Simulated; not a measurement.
# Sn: lattice vibrations and screening

Aim: for Sn, find the equilibrium cell, relax to small forces and stress and get the zone-centre modes.

Computed with an electronic-structure code (DFT r2SCAN, scalar-relativistic, plane waves, PAW, unless a step's input says otherwise).

**The experiment to reproduce.**

White tin ($\beta$-Sn): measured values

Q: Which phase is meant, and what are its cell and bond lengths?
A: The phase is metallic white tin, tetragonal $I4_1/amd$, which survives metastably at low temperature, where grey tin is stable. Rietveld refinement of the tin in a ball-milled Si-Ni-Sn-Al composite gives $a = 5.8303 \pm 0.0002$ Å and $c = 3.1822 \pm 0.0001$ Å [7, 8]. Scanning 3DXRD on a whisker from a tin coating on copper gives smaller averages, 5.812 and 3.170 Å, which the source warns may not be stress-free [9]; the composite agrees better with the usual 5.83 and 3.18 Å. EXAFS on bulk tin at room temperature finds four neighbours at 3.02 Å and two at 3.18 Å [10]. Thermal expansion up to room temperature lengthens the cell by some tenths of a per cent over a static one, more along $c$ than along $a$.

Q: At what temperature does it become superconducting?
A: Resistance falls sharply to zero at 3.8 K in a film grown by molecular beam epitaxy on an InAlSb buffer [1]. Magnetometry on a $^{119}$Sn foil gives $3.85 \pm 0.05$ K [2]. Both lie slightly above the usual bulk value of 3.7 K.

Q: What is the $^{119}$Sn isomer shift?
A: At room temperature, relative to BaSnO$_3$, it is $2.56 \pm 0.01$ mm/s for $\beta$-Sn in a decomposed Sr-Sn-O sample [3] and $2.56 \pm 0.02$ mm/s for bulk metal [5]. A 30 nm polycrystalline film on SiO$_2$/Si gives $2.64 \pm 0.01$ mm/s relative to SnO$_2$ [4]. The two oxides have nearly the same zero, so the choice of reference does not explain the difference. A value quoted from earlier work is 2.60 mm/s at 4.2 K [3].

Q: How does the Knight shift respond to pressure?
A: NMR on high-purity powder gives the perpendicular component for $^{119}$Sn minus the $^{63}$Cu shift of copper metal. At 4.2 K this difference falls from 0.439% at ambient pressure to 0.342% at 9.33 GPa; at room temperature it falls from 0.463% to 0.363% at 8.89 GPa [11]. The copper shift must be added to obtain that of tin itself.

Q: What is known of its vibrations and its reaction with lithium?
A: The film on InAlSb shows a Raman peak at 125 cm$^{-1}$, assigned to the optical phonon of $\beta$-Sn [1]. In lithium cells at room temperature, the plateau assigned to Li$_2$Sn$_5$ formation lies at 0.64 V against Li/Li$^+$ [6]. Being measured under current during lithiation, it lies below the equilibrium voltage.

Sources

[1] "Controlling structural phases of Sn through lattice engineering" (2024, arXiv:2407.17609)
[2] "The influence of phonon softening on the superconducting critical temperature of Sn nanostructures" (2020, doi:10.1038/s41598-020-62617-4)
[3] "Negative ionic states of tin in the oxide superconductor Sr$_{3-x}$SnO revealed by M\"{o}ssbauer spectroscopy" (2019, arXiv:1911.12934)
[4] "Structural and electronic properties of the pure and stable elemental 3D topological Dirac semimetal $\alpha$-Sn" (2019, arXiv:1912.01470)
[5] "Role of Structure and Composition on the Performances of P-Type Tin Oxide Thin-Film Transistors Processed at Low-Temperatures" (2019, doi:10.3390/nano9030320)
[6] "Structural and Electrochemical Properties of Type VIII Ba8Ga16−δSn30+δ Clathrate (δ ≈ 1) during Lithiation" (2021, doi:10.1021/acsami.1c07240)
[7] "Role of silicon and carbon on the structural and electrochemical properties of Si-Ni$_{3.4}$Sn$_4$-Al-C anodes for Li-ion batteries" (2020, arXiv:2006.12552)
[8] "Impact of Surface Chemistry of Silicon Nanoparticles on the Structural and Electrochemical Properties of Si/Ni3.4Sn4 Com-posite Anode for Li-Ion Batteries" (2021, arXiv:2101.01560)
[9] "Scanning 3DXRD Measurement of Grain Growth, Stress, and Formation of Cu6Sn5 around a Tin Whisker during Heat Treatment" (2019, doi:10.3390/ma12030446)
[10] "Metallic tin quantum sheets confined in graphene toward high-efficiency carbon dioxide electroreduction" (2016, doi:10.1038/ncomms12697)
[11] "Space efficient opposed-anvil high-pressure cell and its application to optical and NMR measurements up to 9 GPa" (2009, arXiv:0910.1767)

Compared below:

From a printed reference work, data compilation, for a bulk crystal of Sn: lattice constant a 5.8315 Å.

From “Diffuse scattering in metallic tin polymorphs”, 2013, arxiv:1310.3080, for a bulk crystal of Sn: lattice constant c 3.182 Å.

The runs below are set against these values where they give the same quantity.

## (1) The structure to begin with

It takes space group I4_1/amd (No. 141, tetragonal). Conventional cell: a = 5.839 Å, b = 5.839 Å, c = 3.188 Å, α = 90.00°, β = 90.00°, γ = 90.00°. Sn (site symmetry -4m2) is surrounded by 6 Sn at 3.03 to 3.19 Å.

As a file:

```xyz
2
Lattice="-2.9196 2.9196 1.5938 2.9196 -2.9196 1.5938 2.9196 2.9196 -1.5938" Properties=species:S:1:pos:R:3 pbc="T T T"
Sn    0.0000    0.0000    0.0000
Sn    0.0000    2.9196    0.7969
```

Source of the structure: the Crystallography Open Database.

## (2) Probe: one point at the start

Input file input.yaml:

```yaml
crystal:
  lattice:
    - [-2.919644075, 2.919644075, 1.5938]
    - [2.919644075, -2.919644075, 1.5938]
    - [2.919644075, 2.919644075, -1.5938]
  atoms:
    - { symbol: Sn, position: [0.0, 0.0, 0.0] }
    - { symbol: Sn, position: [0.75, 0.25, 0.5] }
basis:
  ecutwfc: 500
kpoints:
  mp_grid: { grid: [6, 6, 6] }
hamiltonian:
  xc: r2scan
scf:
  occupations: { method: gaussian, width: 0.1 }
output:
  forces: true
  stress: true
  eigenvalues: true
```

Started as:

```bash
dft run input.yaml --threads 2 --pin off --max-ram 5120MiB --backend cpu --events-out ev --progress --plain --runs-dir out
```

Standard output, shortened:

```text
Warning: RAYON_NUM_THREADS=2 ignored (pool sized by the plan → 2); use --threads N
[...]
Pseudopotentials: kind: paw
Pseudopotential: Sn, paw, valence charge 14, recommended cutoff 500 eV (meta_gga), Sn.paw
Functional definition: r2SCAN
[...]
Crystal: 2 atoms, lattice volume = 54.344 Å³
Basis set: ecut = 500 eV, 1365 PW (Γ), exchange–correlation on 144×144×144 points (64 copies of the dense FFT grid, shifted against one another)
Bands: 18, of which v1, the nominal top of the filled ones, is band 14 counted from 1 (13 counted from 0)
Symmetry: 16 space group operations
Space group: I41/amd (ITA 141), of the structure as read, at distance tolerance 3.8e-5 Å
k-points: 30 of 216
[...]
SCF converged after 6 iterations
Free energy (F): -12077.019325 eV
[...]
E sigma→0 (E₀):  -12077.017027 eV
Entropy (-TS):   -0.004596 eV (-2.298 meV/atom)
Fermi energy:    10.841833 eV
[...]
--- Forces (eV/Å), atoms counted from 1 ---
  atom   1  Sn    -0.00000000     0.00000000     0.00000000
  atom   2  Sn     0.00000000     0.00000000    -0.00000000
[...]
--- Stress (GPa, compression-positive) ---
        1.465854       0.000000       0.000000
        0.000000       1.465854      -0.000000
        0.000000      -0.000000      -0.547612
  P = ⅓ Tr σ = 0.7947 GPa (7.947 kbar)
--- Band table (eV; the first three rows and the last of 30) ---
  k-point 0: bands = ["-11.7571", "-11.6733", "-11.6216", "-11.6172", "-11.4550", "-11.4550", "-11.4446", "-11.4446", "-11.3417", "-11.2262", "-0.9998", "7.0211", "8.5123", "8.5123", "14.0172", "17.2258", "17.2258", "17.8494"]
[...]
```

Wall time 9.7 s (2 threads of Intel Xeon Platinum 8259CL at 2.50GHz (Skylake/Cascade Lake), shared host); peak memory 0.59 GiB.

From the probe: pressure 0.8 GPa, largest force 0.00 eV/Å, gap on this mesh none (metal). By this gap the next run takes a mesh of 16×16×16.

(Part 1 of 3 ends here.)
